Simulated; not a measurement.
## Molecular dynamics of Mg3Si2H4O9

The input (input.yaml):

```yaml
accuracy: low
crystal:
  lattice:
    - [5.4366, 0.0, 0.0]
    - [-2.7183, 4.708234, 0.0]
    - [0.0, 0.0, 7.41438]
  atoms:
    - { symbol: Mg, position: [0.332405, 0.0, 0.4516] }
    - { symbol: Mg, position: [0.0, 0.332405, 0.4516] }
    - { symbol: Mg, position: [0.667595, 0.667595, 0.4516] }
    - { symbol: Si, position: [0.3333333, 0.6666667, 0.0704] }
    - { symbol: Si, position: [0.6666667, 0.3333333, 0.0704] }
    - { symbol: H, position: [0.660005, 0.0, 0.71] }
    - { symbol: H, position: [0.0, 0.660005, 0.71] }
    - { symbol: H, position: [0.339995, 0.339995, 0.71] }
    - { symbol: H, position: [0.0, 0.0, 0.2] }
    - { symbol: O, position: [0.3333333, 0.6666667, 0.292] }
    - { symbol: O, position: [0.6666667, 0.3333333, 0.292] }
    - { symbol: O, position: [0.506705, 0.0, 0.9889] }
    - { symbol: O, position: [0.0, 0.506705, 0.9889] }
    - { symbol: O, position: [0.493295, 0.493295, 0.9889] }
    - { symbol: O, position: [0.665805, 0.0, 0.5862] }
    - { symbol: O, position: [0.0, 0.665805, 0.5862] }
    - { symbol: O, position: [0.334195, 0.334195, 0.5862] }
    - { symbol: O, position: [0.0, 0.0, 0.299] }
basis:
  ecutwfc: 420.0
kpoints:
  mp_grid: { grid: [2, 2, 2] }
hamiltonian:
  xc: pbe
scf:
  occupations: { method: fermi_dirac, width: 0.05 }
  lower_state_search: "off"
md:
  timestep: 0.75
  n_steps: 80
  ensemble: nvt_nose_hoover
  temperature: 1500.0
  initial_velocities: maxwell_boltzmann
  seed: 332658
  nose_hoover: { tau: 200.0, chain_length: 5 }
```

Command:

```bash
$ dft run input.yaml --threads 1 --pin off --max-ram 3072MiB --backend cpu --events-out ev --progress --plain --runs-dir out
```

It starts from an unrelaxed structure (largest force component 28.02 eV/Å).

Output, in part (step lines):

```
md step     0: t =     0.00 fs  T =  1500.0 K  F+E_penalty+E_count = -12228.64890361 eV  E_kin = 3.296130 eV  conserved = -12225.35277363 eV  (9 SCF iters)
md step     1: t =     0.75 fs  T =  2101.9 K  F+E_penalty+E_count = -12230.33917144 eV  E_kin = 4.618848 eV  conserved = -12225.72031737 eV  (9 SCF iters)
md step     2: t =     1.50 fs  T =  2397.8 K  F+E_penalty+E_count = -12230.91934294 eV  E_kin = 5.268927 eV  conserved = -12225.65034913 eV  (9 SCF iters)
md step     3: t =     2.25 fs  T =  2086.5 K  F+E_penalty+E_count = -12230.15018025 eV  E_kin = 4.584817 eV  conserved = -12225.56516264 eV  (9 SCF iters)
md step     4: t =     3.00 fs  T =  1637.8 K  F+E_penalty+E_count = -12229.13550829 eV  E_kin = 3.598886 eV  conserved = -12225.53626628 eV  (9 SCF iters)
md step     5: t =     3.75 fs  T =  1273.1 K  F+E_penalty+E_count = -12228.32607540 eV  E_kin = 2.797443 eV  conserved = -12225.52814580 eV  (8 SCF iters)
md step     6: t =     4.50 fs  T =  1058.6 K  F+E_penalty+E_count = -12227.85480685 eV  E_kin = 2.326131 eV  conserved = -12225.52809411 eV  (9 SCF iters)
md step     7: t =     5.25 fs  T =   995.5 K  F+E_penalty+E_count = -12227.72290005 eV  E_kin = 2.187525 eV  conserved = -12225.53472806 eV  (8 SCF iters)
[... lines left out ...]
md step    80: t =    60.00 fs  T =   961.6 K  F+E_penalty+E_count = -12227.61513951 eV  E_kin = 2.113074 eV  conserved = -12225.54632650 eV  (9 SCF iters)
```

The steps, from the saved trajectory:

```tsv
time (fs)	T (K)	potential energy less start (eV)	conserved less start (meV/atom)
0.0	1500	0.000	0.00
1.5	2398	-2.270	-16.53
3.0	1638	-0.487	-10.19
4.5	1059	0.794	-9.74
6.0	1035	0.824	-10.97
7.5	1038	0.810	-11.36
9.0	1347	0.126	-11.64
10.5	1230	0.239	-19.66
12.0	1059	0.634	-18.56
13.5	1253	0.341	-11.17
15.0	958	1.008	-10.23
16.5	920	1.053	-12.27
18.0	714	1.576	-8.40
19.5	1372	0.058	-12.41
21.0	1748	-0.829	-15.91
22.5	546	2.125	1.47
24.0	1510	-0.327	-17.15
25.5	1292	0.242	-12.26
27.0	661	1.652	-10.89
28.5	658	1.638	-12.08
30.0	998	0.902	-11.60
31.5	1327	0.174	-11.82
33.0	1129	0.482	-19.03
34.5	1483	-0.322	-20.54
36.0	1651	-0.563	-13.56
37.5	987	0.962	-9.95
39.0	949	1.010	-12.05
40.5	747	1.491	-10.03
42.0	1079	0.758	-10.21
43.5	1738	-0.800	-16.44
45.0	897	1.340	-0.44
46.5	1689	-0.669	-15.43
48.0	1533	-0.279	-12.97
49.5	910	1.134	-10.56
51.0	676	1.652	-10.48
52.5	969	1.004	-10.83
54.0	1613	-0.445	-12.87
55.5	1293	0.131	-20.07
57.0	1301	0.100	-20.87
58.5	1609	-0.429	-12.93
60.0	962	1.034	-10.75
```

All steps were run. The conserved energy wandered by up to 20.9 meV per atom (net -10.8 meV per atom), which is poor conservation. The mean temperature of the second half is 19 % below the set value. A run of 0.06 ps of so small a system gives no equilibrium averages. Limits of this set-up: coarse k mesh, low accuracy level.

Mean squared displacements from the first frame to the last, about the centre of mass: Mg 0.02 Å², Si 0.01 Å², H 0.18 Å², O 0.02 Å².

Last frame:

```xyz
18
Lattice="5.4366 0.0000 0.0000 -2.7183 4.7082 0.0000 0.0000 0.0000 7.4144" Properties=species:S:1:pos:R:3
Mg 1.756 0.013 3.190
Mg -1.073 1.498 3.401
Mg 1.762 3.207 3.394
Si 0.115 3.131 0.564
Si 2.779 1.629 0.511
H 3.458 -0.037 5.370
H -1.523 2.929 5.322
H 1.216 1.729 5.301
H -0.262 0.227 0.895
O -0.107 3.059 2.232
O 2.631 1.466 2.245
O 3.001 -0.012 7.370
O -1.315 2.488 7.315
O 1.351 2.125 7.314
O 3.629 0.028 4.335
O -1.809 3.265 4.253
O 0.983 1.524 4.357
O -0.115 0.069 2.219
```

Run time: 6.3 min on 1 thread of Intel(R) Xeon(R) Platinum 8259CL CPU @ 2.50GHz (Skylake/Cascade Lake), with other jobs on the host, peak memory 0.56 GiB.
